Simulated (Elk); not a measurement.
**Bands of LiCrS₂**

```xyz
4
Lattice="3.4560 0.0000 0.0000 -1.7280 2.9930 0.0000 0.0000 0.0000 6.0200" Properties=species:S:1:pos:R:3 pbc="T T T"
Li    0.0000    0.0000    3.0100
Cr    0.0000    0.0000    0.0000
S     0.0000    1.9953    1.3527
S     1.7280    0.9977    4.6673
```

Atoms are numbered in the order listed.

The geometry is COD entry 4344371, unchecked; take it as a test cell.

Runs of this kind can end on a higher state of the open shell or of the magnetic order, so this needn't be the ground state of the method.

Level of theory: Elk 11.2.3 with local patches, DFT, PBE, all-electron APW+lo, Dirac cores, scalar-relativistic bands with second-variational spin-orbit coupling.

Numerical set-up: a Γ-centred 10×10×5 k mesh, Fermi–Dirac smearing of 0.0272 eV, R·Kmax = 8 on the mean sphere radius, lmax = 10, spin-polarised from start moments Cr2 up, magnetisation along z, ending with a spin moment of 3.00 μB in the cell; Elk's stock basis has no local orbital for empty d or f shells, so empty levels can lie too high; no run of a second program bears this one out, and levels, gaps and moments can depend on Elk's basis and start; second-variational spin–orbit splittings of p shells run somewhat low.

Points in fractions of the reciprocal vectors of this cell: Γ (0, 0, 0), M (0.5, 0, 0), K (0.333, 0.333, 0), A (0, 0, 0.5), L (0.5, 0, 0.5), H (0.333, 0.333, 0.5). The path joins them by straight lines in the order Γ–M–K–Γ–A–L–H–A–L; legs that retrace an earlier one aren't tabulated. Energies are in eV from the top of the valence band.

(1) Metal or insulator at this level of theory?

(2) Tabulate bands 25 to 32, counted from the lowest band of the run, along the path.

(3) What is the character of the state at the top of the valence band on the path?

(4) What is the character of the state at the bottom of the conduction band on the path?

Answers

(1) An insulator or semiconductor: gap 0.64 eV, indirect from the line H (0.333, 0.333, 0.5)–A (0, 0, 0.5) to L (0.5, 0, 0.5).

(2) 
```tsv
k (1/Å)	point	band 25	band 26	band 27	band 28	band 29	band 30	band 31	band 32
0.00	Γ	-0.93	-0.45	-0.44	-0.38	-0.37	1.39	1.40	1.60
0.26		-0.84	-0.80	-0.77	-0.44	-0.28	1.38	1.67	1.77
0.52		-1.47	-1.22	-1.10	-0.40	-0.35	1.16	1.60	2.11
0.79		-2.14	-1.95	-1.28	-0.61	-0.42	0.97	1.89	2.20
1.05	M	-2.20	-2.13	-1.32	-0.74	-0.50	0.91	1.91	2.24
1.25		-2.66	-2.61	-1.04	-0.69	-0.44	1.27	1.73	1.79
1.45		-2.95	-2.82	-1.00	-0.53	-0.31	1.15	1.47	1.74
1.66	K	-2.99	-2.99	-1.05	-0.36	-0.32	1.13	1.13	1.87
1.96		-2.61	-2.27	-0.96	-0.64	-0.16	0.98	1.71	1.80
2.26		-1.62	-1.31	-1.21	-0.44	-0.10	1.33	1.50	1.96
2.56		-1.02	-0.81	-0.77	-0.43	-0.26	1.51	1.66	1.70
2.87	Γ	-0.93	-0.45	-0.44	-0.38	-0.37	1.39	1.40	1.60
3.04		-0.67	-0.46	-0.46	-0.40	-0.39	1.39	1.39	1.76
3.22		-0.57	-0.50	-0.49	-0.43	-0.41	1.38	1.39	1.94
3.39	A	-0.54	-0.51	-0.50	-0.44	-0.43	1.38	1.38	2.00
3.65		-1.53	-1.05	-0.86	-0.27	-0.03	1.41	1.69	1.77
3.91		-1.89	-1.43	-1.26	-0.25	-0.10	1.17	1.25	1.89
4.18		-2.03	-1.76	-1.46	-0.54	-0.37	0.82	1.77	1.80
4.44	L	-1.92	-1.85	-1.62	-0.74	-0.53	0.64	1.78	2.20
4.64		-2.22	-2.09	-1.29	-0.68	-0.54	0.95	1.60	2.25
4.84		-2.45	-2.29	-1.09	-0.61	-0.57	1.48	1.57	2.18
5.05	H	-2.41	-2.40	-1.06	-0.61	-0.57	1.84	1.88	1.90
5.35		-2.54	-2.24	-0.92	-0.64	-0.56	1.40	1.69	1.92
5.65		-1.99	-1.88	-1.05	-0.42	-0.18	1.44	1.55	1.69
5.95		-1.73	-1.05	-1.04	-0.24	0.00	1.60	1.61	1.66
6.26	A	-0.54	-0.51	-0.50	-0.44	-0.43	1.38	1.38	2.00
```

(3) Cr d 54 %, S p 27 % inside the spheres, with 17 % between them (or in higher l).

(4) Cr d 59 %, S d 4 % inside the spheres, with 34 % between them (or in higher l).

The Elk run behind this (4 atoms in its input) needed 23 min of wall time on one thread (processor not recorded).
